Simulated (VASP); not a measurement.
Here is a VASP 6.6.1 calculation.

File INCAR:

```
PREC = Accurate
ENCUT = 520
EDIFF = 1E-7
ISMEAR = -1
SIGMA = 0.05
LREAL = F
LASPH = T
NELM = 100
ALGO = Normal
ISIF = 2
LWAVE = F
LCHARG = T
ISPIN = 2
MAGMOM = 1 0
LORBIT = 11
LMAXMIX = 6
GGA = PE
LELF = T
LVHAR = T
NBANDS = 20
```

The input KPOINTS:

```
regular mesh
0
Gamma
  9 9 9
```

Contents of POSCAR:

```
CeO
1.0
    0.0000000000      2.4831414422      2.4831414422
    2.4831414422      0.0000000000      2.4831414422
    2.4831414422      2.4831414422      0.0000000000
Ce O
1 1
Direct
    0.0000000000      0.0000000000      0.0000000000
    0.5000000000      0.5000000000      0.5000000000
```

Potentials or basis: VASP PAW PBE potentials, release 64 (Ce, O).

Command:

```sh
$ cat potpaw_PBE.64/Ce/POTCAR potpaw_PBE.64/O/POTCAR > POTCAR
$ mpirun -np 1 vasp_std > vasp.out
```

Estimate the band gap on the k mesh.

none (metal or under the smearing width).

What does it give for the net moment?

0.00 μB per cell.

Predict the pressure.

1.6 GPa.

Caveat: the magnetic or orbital state may not be the lowest; spin-orbit coupling is left out, which moves the levels of the heavy elements; without U or exact exchange the f levels are misplaced, which can close gaps and shift moments and volumes. The state reached can hang on the start; a lower one may exist.

Cost: the PBE single point behind this (2 atoms in its input) took 2.2 min on one MPI rank of AMD EPYC 7R43 (Zen 3). The host was shared with other jobs, which can slow a run.
